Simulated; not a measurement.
All numbers below come from DFT PBE, scalar-relativistic, plane waves, PAW. Settings: cutoff 420 eV, Γ-centred meshes spaced at most about 0.3 Å⁻¹, and about 0.25 Å⁻¹ or finer for metals (2π included), Gaussian smearing. No spin polarisation.

Temperature and zero-point effects are left out.

Compare these two cells of GaGeTe, each relaxed at this level.

A.

```xyz
6
Lattice="2.0597 1.1892 12.4971 -2.0597 1.1892 12.4971 0.0000 -2.3783 12.4971" Properties=species:S:1:pos:R:3 pbc="T T T"
Ga    0.0000    0.0000    9.6227
Ga    0.0000    0.0000   27.8686
Ge    0.0000    0.0000   12.0931
Ge    0.0000    0.0000   25.3983
Te    0.0000    0.0000    4.1459
Te    0.0000    0.0000   33.3455
```

B.

```xyz
3
Lattice="3.7011 0.0000 0.0000 0.0000 3.7011 0.0000 0.0000 0.0000 6.2764" Properties=species:S:1:pos:R:3 pbc="T T T"
Ga    1.8506    1.8506    4.9377
Ge    0.0000    0.0000    5.9563
Te    0.0000    0.0000    3.2590
```

Problem. Which form is favoured at zero pressure, and by what margin per atom?

Solution. A is lower, by 0.40 eV/atom. A has space group R-3m (No. 166), 30.6 Å³/atom and a gap of 0.29 eV on its mesh; B has space group P4mm (No. 99), 28.7 Å³/atom and no gap. Counting Ge or Te atoms around Ga (for each partner element, those within 1.25 times its shortest distance or 1.15 times the sum of covalent radii, where it is the nearest in units of that sum or under 1.3), A has Ga 4 and B has Ga 8. A holds Ge–Ge nets (shortest 2.51 Å); in B the shortest Ge–Ge distance is 3.70 Å. Origin: A, reached from a Materials Project cell; B, invented.

Weakly bound directions are ill-defined at this level, which has no dispersion term (R-3m, P4mm), and this can change margins and order among such cells. Spin–orbit coupling, which can matter for Te, is left out. Kohn–Sham gaps at this level usually fall short of measured ones. The missing spin–orbit coupling can work the other way here. In P4mm an odd number of electrons in the primitive cell allows no gap without spin; a larger cell or a magnetic state could open one. Cells relaxed within their symmetry can be saddle points.
